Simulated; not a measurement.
## Sr on a Pb site in TePb

Computed with a plane-wave PAW code (scalar-relativistic, PAW set soft_2): PBE, no spin polarisation, 420 eV cutoff, k-mesh 2×2×2 shifted by half a step.

The relaxed host crystal (Kohn–Sham gap 0.83 eV):

```xyz
2
Lattice="0.0000 3.2848 3.2848 3.2848 0.0000 3.2848 3.2848 3.2848 0.0000" Properties=species:S:1:pos:R:3 pbc="T T T"
Te    0.0000    0.0000    0.0000
Pb    3.2848    3.2848    3.2848
```

Supercell of 32 atoms, rows of the matrix [[1,-3,1],[1,1,-3],[1,1,1]] times the cell vectors; Sr on a Pb site at (0.500, 0.500, 0.500) in fractions of the cell above. Atoms are relaxed at the host's cell.

Distances from the Sr atom (Å), by shell of the perfect crystal:

```
shell  perfect crystal  relaxed, charge 0
 6 Te             3.28               3.32
```

```tsv
charge	gap of the cell on the mesh (eV)	carriers
0	1.59	none in the bands
```

On this mesh the host's own supercell has a gap of 1.69 eV.

Formation energy of the neutral defect: -2.50 eV, taking atoms from and to the elements' standard states (no corrections for gases), so it belongs to those chemical potentials alone.

A negative value doesn't mean that the atoms enter by themselves: with the elements as reservoirs, compounds of them would form first.

Caveats: semilocal functionals make gaps too small, which shifts levels too; small supercell, so energies and levels can be off by tenths of an eV; the atoms kept the symmetry of the start, so a distorted state could lie lower.

Time and hardware: 4 of the runs behind this (inputs of 2 to 32 atoms) needed 0.77 to 14 s of wall time each, on 8 threads of Intel Xeon 6975P-C (Granite Rapids). Of these: PBE cell relaxation (2 atoms), 2 s; PBE single point (32 atoms), 5.5 s; PBE relaxation (32 atoms), 14 s. This isn't a like-for-like benchmark. The machines were shared with other jobs. The program was a development build.
